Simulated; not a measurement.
# GeSe₂: Br on a Se site

All numbers below come from an electronic-structure code, DFT PBE, scalar-relativistic, plane waves, PAW. (420 eV cutoff, 2×2×2 k-mesh, Gaussian smearing of 0.01 eV, collinear spin in charge 0 alone)

Host crystal, relaxed:

```cif
data_structure
_symmetry_space_group_name_H-M 'P 1'
_symmetry_Int_Tables_number 1
_cell_length_a 6.4647
_cell_length_b 6.4647
_cell_length_c 6.4647
_cell_angle_alpha 124.276
_cell_angle_beta 124.276
_cell_angle_gamma 82.741
_cell_volume 177.13
loop_
_atom_site_label
_atom_site_type_symbol
_atom_site_fract_x
_atom_site_fract_y
_atom_site_fract_z
_atom_site_occupancy
Ge1 Ge 0.75000 0.25000 0.50000 1
Ge2 Ge 0.00000 0.00000 0.00000 1
Se1 Se 0.64003 0.62500 0.51503 1
Se2 Se 0.37500 0.89003 0.01503 1
Se3 Se 0.87500 0.35997 0.98497 1
Se4 Se 0.10997 0.12500 0.48497 1
```

Supercell of 48 atoms, rows in host cell vectors: 0 2 2; -2 0 -2; 0 -2 0. Atoms relax at the host's cell, keeping the symmetry that the supercell leaves at the site. The cell is small, so energies carry finite-size errors of tenths of an eV. The host's Kohn–Sham gap is 1.61 eV.

Defect: Br on a Se site at (0.640, 0.625, 0.515) of the host cell, charge +1.

**Question.** Give the relaxed supercell.

**Answer.**
```
CELL_PARAMETERS angstrom
12.08485 0.00000 0.00000
0.00000 -12.08485 0.00000
-6.04242 6.04242 -9.70285
ATOMIC_POSITIONS crystal
Ge 0.86591 0.12438 0.26539
Ge 0.87237 0.12780 0.74990
Ge 0.37948 0.12651 0.25326
Ge 0.37659 0.12637 0.75088
Ge 0.87516 0.62589 0.24937
Ge 0.87325 0.62026 0.74564
Ge 0.37502 0.62570 0.24968
Ge 0.37394 0.62401 0.74871
Ge 0.00263 0.50290 0.50010
Ge 0.99984 0.50153 0.00063
Ge 0.49841 0.50049 0.49912
Ge 0.49998 0.50102 0.00032
Ge 0.00175 0.99962 0.50436
Ge 0.00909 0.98399 0.98461
Ge 0.50106 0.00030 0.50129
Ge 0.49552 0.99825 0.99674
Br 0.93750 0.16648 0.12500
Se 0.94322 0.18276 0.63041
Se 0.43750 0.17981 0.12500
Se 0.43923 0.18099 0.62597
Se 0.93750 0.68189 0.12500
Se 0.93178 0.67735 0.61959
Se 0.43750 0.68087 0.12500
Se 0.43577 0.68002 0.62403
Se 0.81905 0.31449 0.87648
Se 0.81292 0.31894 0.36833
Se 0.32074 0.31265 0.87550
Se 0.32074 0.31091 0.37608
Se 0.81971 0.81322 0.86854
Se 0.82029 0.81354 0.37534
Se 0.31744 0.81056 0.87356
Se 0.32082 0.81357 0.37571
Se 0.05529 0.06968 0.38146
Se 0.06208 0.07561 0.88167
Se 0.55756 0.06200 0.37644
Se 0.55426 0.05984 0.87392
Se 0.05595 0.56302 0.37352
Se 0.05471 0.56320 0.87466
Se 0.55426 0.56215 0.37450
Se 0.55418 0.56285 0.87429
Se 0.18578 0.44419 0.62440
Se 0.18716 0.44632 0.12498
Se 0.68467 0.44476 0.62580
Se 0.68784 0.44634 0.12502
Se 0.19033 0.94396 0.62420
Se 0.19094 0.94484 0.13046
Se 0.68922 0.94479 0.62560
Se 0.68406 0.93938 0.11954
```
Around the defect: 2 Ge at 2.58 Å. The run ended with a moment of 0.00 μB (no spin polarisation).

Cost: 4 runs of about 65 core-minutes in all, on AMD EPYC 9R45 (Zen 5) (shared hosts).